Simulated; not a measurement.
A relaxed cell of AlGaN2 is given with its symmetry left out. It was relaxed at this level from a Materials Project cell.

The calculation used an electronic-structure code, DFT PBE, scalar-relativistic, plane waves, PAW. Cutoff 420 eV, Γ-centred mesh, Gaussian smearing, no spin polarisation.

```
CELL_PARAMETERS angstrom
3.17222 0.00000 0.00000
-1.58611 2.74722 0.00000
0.00000 0.00000 5.14278
ATOMIC_POSITIONS crystal
Al 0.00000 0.00000 0.99928
Ga 0.66667 0.33333 0.49725
N 0.66667 0.33333 0.11169
N 0.00000 0.00000 0.62818
```

Energies over the elements count from the elements' standard structures at the same level (N₂ as a molecule), with no fitted energy shifts.

(1) Find its symmetry and describe it.

(2) What is its formation energy per atom?

(3) Is it a metal?

Results:

(1) P3m1 (No. 156), with Al and Ga ordered on wurtzite sites. Conventional cell: a = 3.172 Å, c = 5.143 Å. Around Al lie 4 N at 1.91–1.92 Å; Ga has 4 N at 1.95–1.98 Å; around N on its first site lie 3 Al at 1.92 Å and 1 Ga at 1.98 Å; N on its second site is surrounded by 1 Al at 1.91 Å and 3 Ga at 1.95 Å.

(2) −0.896 eV/atom. Whether it is stable depends on the other phases of the system, which aren't compared here.

(3) No, the gap on the 12×12×6 mesh is 2.69 eV.

The last run used a 12×12×6 mesh (in the run's order of axes) for its 4-atom cell and Gaussian smearing of 0.02 eV. Kohn–Sham gaps at this level usually fall short of measured ones. A structure relaxed within its symmetry needn't be a true minimum.

Wall times with 4 atoms in the input, where recorded: PBE single point, 1.1 s; PBE cell relaxation (2 runs), 4.6 to 15 s each. They ran on one thread of Intel Xeon 6975P-C (Granite Rapids). Launch command: `dft run input.yaml --threads 1 --pin off --max-ram 2560MiB --backend cpu --events-out ev --progress --plain --runs-dir out`. Each time covers all that its run computed. The hosts were shared with other jobs. The program was a development build.
